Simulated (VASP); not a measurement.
# SmZn (Pm-3m) in VASP: density of states with PBE+U

Aim: the density of states of SmZn with PBE+U.

All numbers are computed with VASP 6.6.1; they aren't measurements. Logs are shortened: lines on timing, memory, paths and dates and some standing lists are left out, and cuts for length are marked.

## 1. The crystal as given

It takes space group Pm-3m (No. 221, cubic). Conventional cell: a = 3.622 Å, b = 3.622 Å, c = 3.622 Å, α = 90.00°, β = 90.00°, γ = 90.00°. Around Sm (site symmetry m-3m) lie 8 Zn at 3.14 Å. Zn (site symmetry m-3m) is surrounded by 8 Sm at 3.14 Å.

## 2. Density of states, PBE+U, collinear spin, ferrimagnetic start

run.py reads:

```python
from ase import Atoms
from ase.calculators.vasp import Vasp
from ase.dft.dos import DOS

atoms = Atoms(
    ['Sm', 'Sm', 'Zn', 'Zn'],
    cell=[[3.622, 0.0, 0.0], [0.0, 3.622, 0.0], [0.0, 0.0, 7.244]],
    scaled_positions=[[0.0, 0.0, 0.0], [0.0, 0.0, 0.5], [0.5, 0.5, 0.25], [0.5, 0.5, 0.75]],
    pbc=True,
)
atoms.set_initial_magnetic_moments([5.0, -2.5, 0.0, 0.0])
calc = Vasp(
    directory='calc',
    xc='lda',
    pp='PBE',
    setups='recommended',
    prec='High',
    encut=800,
    ediff=1e-07,
    ismear=0,
    sigma=0.05,
    lreal=False,
    lasph=True,
    nelm=120,
    algo='Fast',
    isif=2,
    lwave=False,
    lcharg=False,
    ispin=2,
    lorbit=10,
    lmaxmix=6,
    ldautype=2,
    ldauprint=1,
    ldau_luj={'Sm': {'L': 3, 'U': 5, 'J': 0}},
    kpts=[4, 4, 2],
    gamma=True,
    nbands=35,
)
atoms.calc = calc

print('energy (eV):', atoms.get_potential_energy())
print('free energy (eV):', atoms.get_potential_energy(force_consistent=True))
print('forces (eV/A):')
print(atoms.get_forces())
print('stress (eV/A^3, Voigt):', atoms.get_stress())
print('Fermi level (eV):', calc.get_fermi_level())
print('moment (muB):', atoms.get_magnetic_moment())
print('site moments (muB):', atoms.get_magnetic_moments())
dos = DOS(calc, width=0.05, window=(-10, 10), npts=201)
print('E - E_F (eV), DOS (1/eV)')
for e, g in zip(dos.get_energies(), dos.get_dos()):
    print(f'{e:8.3f} {g:10.4f}')
```

Potentials or basis: VASP PAW PBE potentials, release 64 (Sm_3, Zn), 4f in core.

Started as:

```console
> python run.py
```

What it wrote:

```text
<dir> UserWarning: XC is set to LDA, but PP is set to PBE.
 Please check that this is really what you intended!

  warnings.warn("XC is set to LDA, but PP is set to "
energy (eV): -12.82800011
free energy (eV): -12.82822417
forces (eV/A):
[[ 0.00e+00  0.00e+00  0.00e+00]
 [ 0.00e+00  0.00e+00  0.00e+00]
 [ 0.00e+00 -0.00e+00 -4.81e-06]
 [ 0.00e+00  0.00e+00  4.81e-06]]
stress (eV/A^3, Voigt): [ 0.00374998  0.00374998  0.00375268  0.         -0.         -0.        ]
Fermi level (eV): 3.09824684
moment (muB): -1e-06
site moments (muB): [-0.  0. -0. -0.]
E - E_F (eV), DOS (1/eV)
 -10.000     0.0000
  -9.900     0.0000
  -9.800     0.0000
  -9.700     0.0000
  -9.600     0.0000
  -9.500     0.0000
  -9.400     0.0000
  -9.300     0.0000
  -9.200     0.0000
  -9.100     0.0000
  -9.000     0.0000
  -8.900     0.0000
  -8.800     0.0000
  -8.700     0.0000
  -8.600     0.0000
  -8.500     0.0000
  -8.400     0.0000
  -8.300     0.0000
  -8.200     0.0000
  -8.100     0.0000
  -8.000     0.0000
  -7.900     0.0000
  -7.800     0.0000
  -7.700     0.0000
  -7.600     0.0000
  -7.500     0.0000
  -7.400     0.0000
  -7.300     0.0089
  -7.200     5.7477
  -7.100    80.5902
  -7.000    97.7271
  -6.900    17.4485
  -6.800     1.7320
  -6.700     0.0011
  -6.600     0.0000
  -6.500     0.0000
  -6.400     0.0000
  -6.300     0.0000
  -6.200     0.0000
  -6.100     0.0000
  -6.000     0.0252
  -5.900     3.9482
  -5.800     0.2072
  -5.700     0.0000
  -5.600     0.0000
  -5.500     0.0000
  -5.400     0.0000
  -5.300     0.0000
  -5.200     0.5116
  -5.100     7.6149
  -5.000     0.0380
  -4.900     0.0000
  -4.800     0.0000
  -4.700     0.0671
  -4.600     5.5800
  -4.500     0.1556
  -4.400     0.0000
  -4.300     0.1057
  -4.200     1.9681
  -4.100     0.2564
  -4.000     8.3479
  -3.900     0.1898
  -3.800    10.1086
  -3.700     0.6898
  -3.600     3.7870
  -3.500     0.0183
  -3.400     0.0000
  -3.300     0.2502
  -3.200     1.5824
  -3.100     0.0034
  -3.000     0.0000
  -2.900     0.0000
  -2.800     0.0000
  -2.700     0.0000
  -2.600     0.0000
  -2.500     0.0000
  -2.400     0.0000
  -2.300     0.0000
  -2.200     0.3495
  -2.100     6.3200
  -2.000     1.7053
  -1.900     0.0002
  -1.800     0.0000
  -1.700     0.0000
  -1.600     0.0260
  -1.500     7.1822
  -1.400     0.6649
  -1.300     0.9884
  -1.200     6.3591
  -1.100     0.0137
  -1.000     0.0003
  -0.900     2.1751
  -0.800    14.0346
  -0.700     2.2192
  -0.600     0.0008
  -0.500     0.0000
  -0.400     0.0642
  -0.300     7.7243
  -0.200     2.4392
  -0.100     4.0491
   0.000     0.3584
   0.100    10.4897
   0.200     2.0329
   0.300     4.2357
   0.400     0.0778
   0.500     0.0009
   0.600     2.9230
   0.700     3.3097
   0.800     0.8376
   0.900     8.0894
   1.000     2.9601
   1.100     0.0249
   1.200     8.5446
   1.300     2.2956
   1.400     0.0006
   1.500     0.0000
   1.600     0.0000
   1.700     0.0001
   1.800     2.0468
   1.900    17.0804
   2.000     0.2031
   2.100    14.2880
   2.200    10.4368
   2.300     6.2757
   2.400     1.5206
   2.500     5.2794
   2.600     0.0062
   2.700     0.3840
   2.800     3.4528
   2.900     0.0104
   3.000     0.0000
   3.100     0.0004
   3.200     2.3122
   3.300     4.0328
   3.400     0.0471
   3.500    10.4421
   3.600     4.0433
   3.700     0.0158
   3.800     3.6408
   3.900     0.3145
   4.000     0.0000
   4.100     0.0000
   4.200     0.0000
   4.300     0.0010
   4.400     3.0369
   4.500     4.9165
   4.600    10.5015
   4.700     3.4539
   4.800     2.0024
   4.900     3.8106
   5.000     2.4963
   5.100     0.0006
   5.200     0.0000
   5.300     0.0000
   5.400     0.0000
   5.500     0.0000
   5.600     0.0148
   5.700     4.6590
   5.800     2.2790
   5.900    13.5221
   6.000     0.5582
   6.100     4.4985
   6.200     3.9643
   6.300     1.4735
   6.400     3.9916
   6.500     4.6605
   6.600     0.0038
   6.700     0.0249
   6.800     1.7552
   6.900     0.0417
   7.000     0.0000
   7.100     0.0000
   7.200     0.0000
   7.300     0.0896
   7.400     2.0568
   7.500     7.9338
   7.600     8.2451
   7.700     3.5377
   7.800     1.1675
   7.900     0.0071
   8.000     0.8995
   8.100     3.2911
   8.200     0.0161
   8.300     0.0000
   8.400     0.0000
   8.500     0.0000
   8.600     0.0000
   8.700     0.0045
   8.800     2.2442
   8.900     1.4119
   9.000     0.0023
   9.100     0.0000
   9.200     0.0000
   9.300     0.0595
   9.400     1.3637
   9.500     2.6813
   9.600     0.1239
   9.700     0.0000
   9.800     0.0000
   9.900     0.0000
  10.000     0.0000
```

Run time: 2.4 min. Hardware: 1 thread of Intel Xeon Platinum 8488C (Sapphire Rapids), shared host; peak memory 0.24 GiB.

The run converged, but some of its settings lie outside the range that counts as converged (typed here: k = 4 × 4 × 2; ENCUT = 800; PREC = High), so its numbers aren't taken as properties of the crystal.

What came out:

| Property | Result |
| --- | --- |
| Free energy | -12.8282 eV |
| Pressure | -0.6 GPa |
| Band gap on the k mesh | none (metal or under the smearing width) |
| Net moment | 0.00 μB per cell |
| Valence electrons inside the program's atomic spheres | Sm 9.08; Zn 10.77 |

Caveat: the k mesh is coarse (spacing up to 0.43 Å⁻¹), so the values aren't converged; ASE's xc='lda' writes no GGA tag, so the PBE potentials set the functional and the run is PBE; the magnetic or orbital state may not be the lowest; U is put on an f shell that these potentials keep in the core, so it has next to no effect; spin-orbit coupling is left out, which moves the levels of the heavy elements; the 4f electrons are frozen in the core as for a trivalent ion, so they carry no moment and show no levels.
